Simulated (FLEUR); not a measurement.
# NaTiO2 (R-3m) in FLEUR: notebook

Runs on NaTiO2. Level: LDA. Tasks: band structure, equation of state.

Program: FLEUR MaX-R8.1 (later development tree). These are calculated values, not measurements. Logs are shortened: lines on timing, memory, paths and dates and some standing lists are left out, and cuts for length are marked.

### Step 1. The crystal as given

The structure is trigonal, space group R-3m (No. 166). The conventional cell has a = 3.013 Å, b = 3.013 Å, c = 16.197 Å, α = 90.00°, β = 90.00°, γ = 120.00°. Around Ti (site symmetry -3m) lie 6 O at 2.07 Å. Na (site symmetry -3m) is surrounded by 6 O at 2.35 Å. O (site symmetry 3m) is surrounded by 3 Ti at 2.07 Å and 3 Na at 2.35 Å.

The cell comes from a database or a generator and needn't be the stable form of this composition.

### Step 2. Band structure, LDA

Contents of inp.xml:

```xml
<?xml version="1.0" encoding="UTF-8" standalone="no"?>
<fleurInput fleurInputVersion="0.39">
   <comment>
      NaTiO2                                                                                              
   </comment>
   <calculationSetup>
      <cutoffs Kmax="4.76" Gmax="14.7" GmaxXC="14.7" numbands="0"/>
      <scfLoop itmax="60" minDistance="0.00001" maxIterBroyd="15" imix="Anderson" alpha="0.05" precondParam="0.0" spinf="2.0" sdNocoIR="T"/>
      <coreElectrons ctail="T" frcor="F" kcrel="0" coretail_lmax="0"/>
      <xcFunctional name="vwn" relativisticCorrections="F"/>
      <magnetism jspins="1"/>
      <soc l_soc="F" theta="0.0" phi="0.0" spav="F"/>
      <expertModes spex="0" secvar="F"/>
      <geometryOptimization l_f="F" forcealpha="1.0" forcemix="BFGS" epsdisp="0.00001" epsforce="0.00001"/>
      <ldaU l_linMix="F" mixParam="0.05" spinf="1.0"/>
   </calculationSetup>
   <cell>
      <bzIntegration valenceElectrons="33.0" mode="hist" fermiSmearingEnergy="0.00183747">
         <kPointListSelection listName="default-1"/>
         <!-- k-points included here -->
         <xi:include xmlns:xi="http://www.w3.org/2001/XInclude" href="kpts.xml"> </xi:include>
      </bzIntegration>
      <!-- symmetry operations included here -->
      <xi:include xmlns:xi="http://www.w3.org/2001/XInclude" href="sym.xml"> </xi:include>
[... 51 lines left out ...]
         <lo type="SCLO" l="1" n="2" eDeriv="2"/>
         <lo type="SCLO" l="2" n="3" eDeriv="2"/>
      </species>
   </atomSpecies>
   <atomGroups>
      <atomGroup species="Titanium (Ti)">
         <relPos label="                   1">1.000/2.000 1.000/2.000 1.000/2.000</relPos>
         <force calculate="T" relaxXYZ="TTT"/>
      </atomGroup>
      <atomGroup species="Sodium (Na)">
         <relPos label="                   2">.0000000000 .0000000000 .0000000000</relPos>
         <force calculate="T" relaxXYZ="TTT"/>
      </atomGroup>
      <atomGroup species="Oxygen (O)">
         <relPos label="                   3">.2361963900 .2361963900 .2361963900</relPos>
         <relPos label="                   4">-.2361963900 -.2361963900 -.2361963900</relPos>
         <force calculate="T" relaxXYZ="TTT"/>
      </atomGroup>
   </atomGroups>
   <output dos="F" band="F" slice="F">
      <checks vchk="F" cdinf="F"/>
      <bandDOS minEnergy="-.5*Htr" maxEnergy="0.5*Htr" sigma="0.015" storeEVData="T"/>
      <vacuumDOS vacdos="F" integ="F" star="F" nstars="0" locx1="0.0" locy1="0.0" locx2="0.0" locy2="0.0" nstm="0" tworkf="0.0"/>
      <unfoldingBand unfoldBand="F" supercellX="1" supercellY="1" supercellZ="1"/>
      <plotting iplot="0" polar="F">
         <plot TwoD="T" vec1="  1.0  0.0  0.0" vec2="  0.0  1.0  0.0" vec3="  0.0  0.0  1.0" zero="  0.0  0.0  0.0" file="plot"/>
      </plotting>
      <chargeDensitySlicing numkpt="0" minEigenval="0.0" maxEigenval="0.0" nnne="0" pallst="F"/>
      <specialOutput eonly="F"/>
      <moessbauerParams electricFieldGradient="T" isomerShift="T" coreHyperfine="T" valenceHyperfine="T"/>
      <magneticCircularDichroism mcd="F" energyLo="-10.0" energyUp="0.0"/>
   </output>
  <!-- We include the file relax.xml here to enable relaxations (see documentation) -->
  <xi:include xmlns:xi="http://www.w3.org/2001/XInclude" href="relax.xml"> <xi:fallback/> </xi:include>
</fleurInput>
```

Contents of crystal.txt:

```
NaTiO2
&input cartesian=F /
1.5065914500  0.8698309792  5.3990454898
-1.5065914500  0.8698309792  5.3990454898
0.0000000000  -1.7396619584  5.3990454898
1.8897261246
1.0 1.0 1.0

4
22 0.5000000000  0.5000000000  0.5000000000
11 0.0000000000  0.0000000000  0.0000000000
8 0.2361963900  0.2361963900  0.2361963900
8 0.7638036100  0.7638036100  0.7638036100

&kpt div1=10 div2=10 div3=10 gamma=T /
```

Contents of inp.xml (bands):

```
<?xml version="1.0" encoding="UTF-8" standalone="no"?>
<fleurInput fleurInputVersion="0.39">
   <comment>
      NaTiO2                                                                                              
   </comment>
   <calculationSetup>
      <cutoffs Kmax="4.76" Gmax="14.7" GmaxXC="14.7" numbands="0"/>
      <scfLoop itmax="60" minDistance="0.00001" maxIterBroyd="15" imix="Anderson" alpha="0.05" precondParam="0.0" spinf="2.0" sdNocoIR="T"/>
      <coreElectrons ctail="T" frcor="F" kcrel="0" coretail_lmax="0"/>
      <xcFunctional name="vwn" relativisticCorrections="F"/>
      <magnetism jspins="1"/>
      <soc l_soc="F" theta="0.0" phi="0.0" spav="F"/>
      <expertModes spex="0" secvar="F"/>
      <geometryOptimization l_f="F" forcealpha="1.0" forcemix="BFGS" epsdisp="0.00001" epsforce="0.00001"/>
      <ldaU l_linMix="F" mixParam="0.05" spinf="1.0"/>
   </calculationSetup>
   <cell>
      <bzIntegration valenceElectrons="33.0" mode="hist" fermiSmearingEnergy="0.00183747">
         <kPointListSelection listName="path-1"/>
         <!-- k-points included here -->
         <xi:include xmlns:xi="http://www.w3.org/2001/XInclude" href="kpts.xml"> </xi:include>
      </bzIntegration>
      <!-- symmetry operations included here -->
      <xi:include xmlns:xi="http://www.w3.org/2001/XInclude" href="sym.xml"> </xi:include>
[... 51 lines left out ...]
         <lo type="SCLO" l="1" n="2" eDeriv="2"/>
         <lo type="SCLO" l="2" n="3" eDeriv="2"/>
      </species>
   </atomSpecies>
   <atomGroups>
      <atomGroup species="Titanium (Ti)">
         <relPos label="                   1">1.000/2.000 1.000/2.000 1.000/2.000</relPos>
         <force calculate="T" relaxXYZ="TTT"/>
      </atomGroup>
      <atomGroup species="Sodium (Na)">
         <relPos label="                   2">.0000000000 .0000000000 .0000000000</relPos>
         <force calculate="T" relaxXYZ="TTT"/>
      </atomGroup>
      <atomGroup species="Oxygen (O)">
         <relPos label="                   3">.2361963900 .2361963900 .2361963900</relPos>
         <relPos label="                   4">-.2361963900 -.2361963900 -.2361963900</relPos>
         <force calculate="T" relaxXYZ="TTT"/>
      </atomGroup>
   </atomGroups>
   <output dos="F" band="T" slice="F">
      <checks vchk="F" cdinf="F"/>
      <bandDOS minEnergy="-.5*Htr" maxEnergy="0.5*Htr" sigma="0.015" storeEVData="T"/>
      <vacuumDOS vacdos="F" integ="F" star="F" nstars="0" locx1="0.0" locy1="0.0" locx2="0.0" locy2="0.0" nstm="0" tworkf="0.0"/>
      <unfoldingBand unfoldBand="F" supercellX="1" supercellY="1" supercellZ="1"/>
      <plotting iplot="0" polar="F">
         <plot TwoD="T" vec1="  1.0  0.0  0.0" vec2="  0.0  1.0  0.0" vec3="  0.0  0.0  1.0" zero="  0.0  0.0  0.0" file="plot"/>
      </plotting>
      <chargeDensitySlicing numkpt="0" minEigenval="0.0" maxEigenval="0.0" nnne="0" pallst="F"/>
      <specialOutput eonly="F"/>
      <moessbauerParams electricFieldGradient="T" isomerShift="T" coreHyperfine="T" valenceHyperfine="T"/>
      <magneticCircularDichroism mcd="F" energyLo="-10.0" energyUp="0.0"/>
   </output>
  <!-- We include the file relax.xml here to enable relaxations (see documentation) -->
  <xi:include xmlns:xi="http://www.w3.org/2001/XInclude" href="relax.xml"> <xi:fallback/> </xi:include>
</fleurInput>
```

Potentials or basis: all-electron, FLAPW.

The run is started by

```bash
$ inpgen -f crystal.txt -profile fastHighL
$ # inp.xml edited to the form shown
$ fleur_MPI
$ fleur_MPI   # second run, on inp.xml (bands)
```

The program printed:

```text
Welcome to FLEUR        (www.flapw.de)
      MaX-Release 8.1          (www.max-centre.eu)

 ========== k-point set info ==========
 Selected k-point list: default-1
 k-point list type: mesh
 10 x 10 x 10
 Number of k points: 116

 ------------Calculation Setup---------------------------
 Number of MPI-tasks      :            1
 Number of PE/node        :            1
 Number of OMP-threads    :            1
 Most efficient MPI parallelization for:
           1           2           4          29          58         116
 Additional eigenvalue parallelization possible
 Number of basis functions:          684
 Approximate size of matrices (H+S) per k-point:         0.007 GB
 --------------------------------------------------------
 Iteration:     1   Distance:      25.89720501 me/bohr^3
 Iteration:     2   Distance:      21.34146623 me/bohr^3
 Iteration:     3   Distance:       7.14272877 me/bohr^3
 Iteration:     4   Distance:       8.27057573 me/bohr^3
 Iteration:     5   Distance:       5.28456587 me/bohr^3
 Iteration:     6   Distance:       3.34883744 me/bohr^3
 Iteration:     7   Distance:       0.66295628 me/bohr^3
 Iteration:     8   Distance:       0.22337408 me/bohr^3
 Iteration:     9   Distance:       0.17165394 me/bohr^3
 Iteration:    10   Distance:       0.03658581 me/bohr^3
 Iteration:    11   Distance:       0.02324248 me/bohr^3
 Iteration:    12   Distance:       0.00660430 me/bohr^3
 Iteration:    13   Distance:       0.00629301 me/bohr^3
 Iteration:    14   Distance:       0.00052414 me/bohr^3
 Iteration:    15   Distance:       0.00052559 me/bohr^3
 Iteration:    16   Distance:       0.00040467 me/bohr^3
 Iteration:    17   Distance:       0.00011815 me/bohr^3
 Iteration:    18   Distance:       0.00003287 me/bohr^3
 Iteration:    19   Distance:       0.00000992 me/bohr^3

 ********************************************************************
 Run finished successfully
 Stop message:
   all done
 ********************************************************************
```

Run time: 6.8 min. Hardware: 1 thread of Arm Neoverse V1, shared host; peak memory 0.12 GiB.

What came out:

```
Free energy                                           : -31662.8852 eV
Band gap along the path                               : none (metal or under the smearing width)
Valence electrons inside the program's atomic spheres : Ti 9.65; Na 8.46; O 5.06 (radii Ti 2.06, Na 2.53, O 1.57 bohr)
```

Levels at the corners of the path, in eV from the Fermi level:
```csv
point,band 13,band 14,band 15,band 16,band 17,band 18,band 19,band 20
Γ,-5.89,-4.17,-3.71,-3.71,0.15,0.15,0.78,1.94
L,-5.85,-5.66,-4.93,-4.51,-0.48,1.42,1.49,3.12
B1,-6.19,-5.48,-5.30,-4.94,0.52,0.90,1.11,3.15
B,-6.19,-5.48,-5.30,-4.94,0.52,0.90,1.11,3.15
Z,-5.86,-5.46,-3.79,-3.79,0.16,0.16,0.84,3.05
Γ,-5.89,-4.17,-3.71,-3.71,0.15,0.15,0.78,1.94
X,-6.26,-5.43,-5.33,-4.98,0.54,0.98,1.02,3.15
Q,-6.26,-5.43,-5.33,-4.98,0.54,0.98,1.02,3.15
F,-5.66,-5.54,-4.67,-4.52,-0.76,1.42,1.50,3.32
P1,-5.66,-5.57,-4.71,-4.52,-0.70,1.42,1.48,3.19
Z,-5.86,-5.46,-3.79,-3.79,0.16,0.16,0.84,3.05
L,-5.85,-5.66,-4.93,-4.51,-0.48,1.42,1.49,3.12
P,-5.66,-5.57,-4.71,-4.52,-0.70,1.42,1.48,3.19
```

Core levels (eV from the Fermi level):
| atom | levels |
| --- | --- |
| 1 Ti | 1s1/2 -4850.6, 2s1/2 -531.0, 2p1/2 -443.4, 2p3/2 -437.6 |
| 2 Na | 1s1/2 -1023.4 |
| 3 O | 1s1/2 -503.3 |
| 4 O | 1s1/2 -503.3 |

Caveat: an odd number of electrons without spin polarisation forces a metal; a magnetic or distorted state may lie lower; semilocal functionals often make such compounds metallic where correlation or magnetic order opens a gap, which also shifts bond lengths.

### Step 3. Equation of state, LDA, 9.98 Å³/atom (volume scaled by 0.94)

Changes to inp.xml since step 2:

```diff
@@ -6,3 +6,3 @@
    <calculationSetup>
-      <cutoffs Kmax="4.76" Gmax="14.7" GmaxXC="14.7" numbands="0"/>
+      <cutoffs Kmax="4.92" Gmax="15.3" GmaxXC="15.3" numbands="0"/>
       <scfLoop itmax="60" minDistance="0.00001" maxIterBroyd="15" imix="Anderson" alpha="0.05" precondParam="0.0" spinf="2.0" sdNocoIR="T"/>
@@ -24,3 +24,3 @@
       <xi:include xmlns:xi="http://www.w3.org/2001/XInclude" href="sym.xml"> </xi:include>
-      <bulkLattice scale="1.0">
+      <bulkLattice scale="0.9795861087">
          <bravaisMatrix>
@@ -34,3 +34,3 @@
       <species name="Titanium (Ti)" element="Ti" atomicNumber="22">
-         <mtSphere radius="2.06" gridPoints="681" logIncrement="0.017"/>
+         <mtSphere radius="1.99" gridPoints="681" logIncrement="0.017"/>
          <atomicCutoffs lmax="8" lnonsphr="8"/>
@@ -50,3 +50,3 @@
       <species name="Sodium (Na)" element="Na" atomicNumber="11">
-         <mtSphere radius="2.53" gridPoints="837" logIncrement="0.014"/>
+         <mtSphere radius="2.46" gridPoints="837" logIncrement="0.014"/>
          <atomicCutoffs lmax="10" lnonsphr="10"/>
@@ -65,3 +65,3 @@
       <species name="Oxygen (O)" element="O" atomicNumber="8">
-         <mtSphere radius="1.57" gridPoints="519" logIncrement="0.02"/>
+         <mtSphere radius="1.52" gridPoints="519" logIncrement="0.02"/>
          <atomicCutoffs lmax="8" lnonsphr="8"/>
```

Potentials or basis: all-electron, FLAPW.

The run is started by

```bash
$ inpgen -f crystal.txt -profile fastHighL
$ # inp.xml edited to the form shown
$ fleur_MPI
```

It took 7.4 min on 1 thread of Arm Neoverse V1, shared host; peak memory 0.11 GiB.

The run converged. Its results:

* Free energy: -31662.9623 eV
* Band gap on the k mesh: none (metal or under the smearing width)
* Valence electrons inside the program's atomic spheres: Ti 9.54; Na 8.45; O 4.93 (radii Ti 1.99, Na 2.46, O 1.52 bohr)

Caveat: an odd number of electrons without spin polarisation forces a metal; a magnetic or distorted state may lie lower; semilocal functionals often make such compounds metallic where correlation or magnetic order opens a gap, which also shifts bond lengths.

### Step 4. Equation of state, LDA, 10.19 Å³/atom (volume scaled by 0.96)

Changes to inp.xml since step 3:

```diff
@@ -24,3 +24,3 @@
       <xi:include xmlns:xi="http://www.w3.org/2001/XInclude" href="sym.xml"> </xi:include>
-      <bulkLattice scale="0.9795861087">
+      <bulkLattice scale="0.9864848297">
          <bravaisMatrix>
```

The run is started by

```bash
$ inpgen -f crystal.txt -profile fastHighL
$ # inp.xml edited to the form shown
$ fleur_MPI
```

Run time: 7.9 min. Hardware: 1 thread of Arm Neoverse V1, shared host; peak memory 0.11 GiB.

It converged, with:

| Item | Value |
| --- | --- |
| Free energy | -31662.9548 eV |
| Band gap on the k mesh | none (metal or under the smearing width) |
| Valence electrons inside the program's atomic spheres | Ti 9.52; Na 8.42; O 4.92 (radii Ti 1.99, Na 2.46, O 1.52 bohr) |

Caveat: an odd number of electrons without spin polarisation forces a metal; a magnetic or distorted state may lie lower; semilocal functionals often make such compounds metallic where correlation or magnetic order opens a gap, which also shifts bond lengths.

### Step 5. Equation of state, LDA, 10.61 Å³/atom

Changes to inp.xml since step 4:

```diff
@@ -24,3 +24,3 @@
       <xi:include xmlns:xi="http://www.w3.org/2001/XInclude" href="sym.xml"> </xi:include>
-      <bulkLattice scale="0.9864848297">
+      <bulkLattice scale="1.0000000000">
          <bravaisMatrix>
```

The run is started by

```bash
$ inpgen -f crystal.txt -profile fastHighL
$ # inp.xml edited to the form shown
$ fleur_MPI
```

It took 8 min on 1 thread of Arm Neoverse V1, shared host; peak memory 0.12 GiB.

Results (log left out):

```yaml
Free_energy: -31662.8847 eV
Band_gap_on_the_k_mesh: none (metal or under the smearing width)
Valence_electrons_inside_the_program's_atomic_spheres: Ti 9.48; Na 8.38; O 4.90 (radii Ti 1.99, Na 2.46, O 1.52 bohr)
```

Caveat: an odd number of electrons without spin polarisation forces a metal; a magnetic or distorted state may lie lower; semilocal functionals often make such compounds metallic where correlation or magnetic order opens a gap, which also shifts bond lengths.

### Step 6. Equation of state, LDA, 11.04 Å³/atom (volume scaled by 1.04)

Changes to inp.xml since step 5:

```diff
@@ -24,3 +24,3 @@
       <xi:include xmlns:xi="http://www.w3.org/2001/XInclude" href="sym.xml"> </xi:include>
-      <bulkLattice scale="1.0000000000">
+      <bulkLattice scale="1.0131594038">
          <bravaisMatrix>
```

Potentials or basis: all-electron, FLAPW.

The run is started by

```bash
$ inpgen -f crystal.txt -profile fastHighL
$ # inp.xml edited to the form shown
$ fleur_MPI
```

Wall time 8.4 min (1 thread of Arm Neoverse V1, shared host); peak memory 0.12 GiB.

Results (log left out):

- Free energy: -31662.7532 eV
- Band gap on the k mesh: none (metal or under the smearing width)
- Valence electrons inside the program's atomic spheres: Ti 9.45; Na 8.34; O 4.88 (radii Ti 1.99, Na 2.46, O 1.52 bohr)

Caveat: an odd number of electrons without spin polarisation forces a metal; a magnetic or distorted state may lie lower; semilocal functionals often make such compounds metallic where correlation or magnetic order opens a gap, which also shifts bond lengths.

### Step 7. Equation of state, LDA, 11.25 Å³/atom (volume scaled by 1.06)

Changes to inp.xml since step 6:

```diff
@@ -24,3 +24,3 @@
       <xi:include xmlns:xi="http://www.w3.org/2001/XInclude" href="sym.xml"> </xi:include>
-      <bulkLattice scale="1.0131594038">
+      <bulkLattice scale="1.0196128224">
          <bravaisMatrix>
```

The run is started by

```bash
$ inpgen -f crystal.txt -profile fastHighL
$ # inp.xml edited to the form shown
$ fleur_MPI
```

It took 9 min on 1 thread of Arm Neoverse V1, shared host; peak memory 0.12 GiB.

The run converged. Its results:

```yaml
Free_energy: -31662.6687 eV
Band_gap_on_the_k_mesh: none (metal or under the smearing width)
Valence_electrons_inside_the_program's_atomic_spheres: Ti 9.43; Na 8.32; O 4.87 (radii Ti 1.99, Na 2.46, O 1.52 bohr)
```

Caveat: an odd number of electrons without spin polarisation forces a metal; a magnetic or distorted state may lie lower; semilocal functionals often make such compounds metallic where correlation or magnetic order opens a gap, which also shifts bond lengths.

### Step 8. Equation of state, LDA

No new run: the results of the series are fitted here.

Results:

* Equilibrium volume: 10.01 Å³/atom (rough: see the caveat)
* Bulk modulus at fixed shape and positions: 188 GPa (rough)

Energy against volume, from the lowest point:
```
volume (Å³/atom)  energy (meV/atom)
           9.976               0.00
          10.188               1.87
          10.613              19.41
          11.038              52.27
          11.250              73.40
```

Caveat: the minimum lies near or beyond the end of the volumes run; the cell was scaled at fixed shape and fractional positions, which overstates the stiffness of a crystal with free parameters, most of all of layers and chains.
